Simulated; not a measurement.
## V: the effect of functional

Crystal: V.

```
V
1.0
    -1.50419    1.50419    1.50419
     1.50419   -1.50419    1.50419
     1.50419    1.50419   -1.50419
V
1
Cartesian
  0.0000 0.0000 0.0000
```

The cell isn't the ideal one: volume scaled by 0.98.

Alike in all runs:

* Program: an electronic-structure code
* Task: single point
* Potentials or basis: all-electron LAPW, scalar-relativistic
* Basis error allowed: 0.001 eV/atom
* k mesh: 12 × 12 × 12
* Occupations: fermi-dirac, width 0.05 eV
* Spin: collinear spin, ferromagnetic start
* Starting moments: [2.0] μB

```tsv
functional	cutoff	pressure (GPa)	moment (μB)
LDA	261 eV (chosen from the basis error)	?	?
PBEsol	261 eV (chosen from the basis error)	-9.0	0.00
r2SCAN	262 eV (chosen from the basis error)	-3.3	0.53
```

Task: What does the run with functional LDA give?

Result: Pressure -14.9 GPa; moment 0.00 μB.

Caveats: the starting moments weren't kept (some runs).

Wall time of the runs: LDA single point, 5.4 s; PBEsol single point, 5.7 s; r2SCAN single point, 16 s. They ran on 2 threads of Arm Neoverse V2. Each time covers all that its run computed. The hosts were shared, and the program was a development build.
